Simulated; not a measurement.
MgPd3: frozen-core PAW against all-electron methods

```
CELL_PARAMETERS angstrom
3.93603 0.00000 0.00000
0.00000 3.93603 0.00000
0.00000 0.00000 3.93603
ATOMIC_POSITIONS crystal
Mg 0.00000 0.00000 0.00000
Pd 0.00000 0.50000 0.50000
Pd 0.50000 0.50000 0.00000
Pd 0.50000 0.00000 0.50000
```

Atoms are numbered in the order listed.

Structure from Materials Project entry mp-7753 (possibly hypothetical), not relaxed further.

Spin polarisation is left out, and whether a magnetic state lies lower isn't shown here.

All numbers are computed: DFT, r2SCAN, PAW with the program's default frozen-core files, scalar-relativistic; DFT, r2SCAN, all-electron PAW with datasets made for the crystal, scalar-relativistic; DFT, r2SCAN, all-electron LAPW, scalar-relativistic.

For PAW: a Γ-centred 10×10×10 k mesh, Fermi–Dirac smearing of 0.03 eV, cutoff 500 eV, no spin polarisation; the PAW files were made with PBE, and the program remakes their frozen cores for this functional. The crystal-made all-electron datasets (AE datasets) take a cutoff of 260 eV at this cell. LAPW targets a basis error of 1 meV/atom. The runs share mesh, smearing and spin set-up. Plane-wave (PAW) pressures include the program's estimate of the Pulay term.

Stress and pressure are positive in compression.

No spin–orbit coupling: at heavy atoms the gradients can be off by tens of per cent for that reason.

In a metal, gradients converge slowly with the k mesh: the values move by tens of per cent from one mesh to another, at times in sign, so only the comparison on one mesh counts.

Levels count from the Fermi level.

```csv
quantity,PAW,AE datasets,LAPW
pressure (GPa),-0.45,-0.48,-0.47
highest filled level at Γ (eV),-0.157,-0.156,-0.156
lowest empty level at Γ (eV),0.263,0.262,0.262
highest filled level at M (eV),-0.726,-0.727,-0.727
lowest empty level at M (eV),0.440,0.439,0.439
field gradient Vzz at Pd2 (10²¹ V/m²),-4.40,-4.44,–
```

PAW's pressure differs from the LAPW value by +0.02 GPa.

Timing: 3 timed runs behind this (inputs of 4 atoms) needed 41 s to 2.4 min of wall time each, on one thread (processor not recorded). Launch command: `dft run input.yaml --threads 1 --pin off --max-ram 3072MiB --backend cpu --events-out ev --progress --plain --runs-dir out`. The program was a development build.
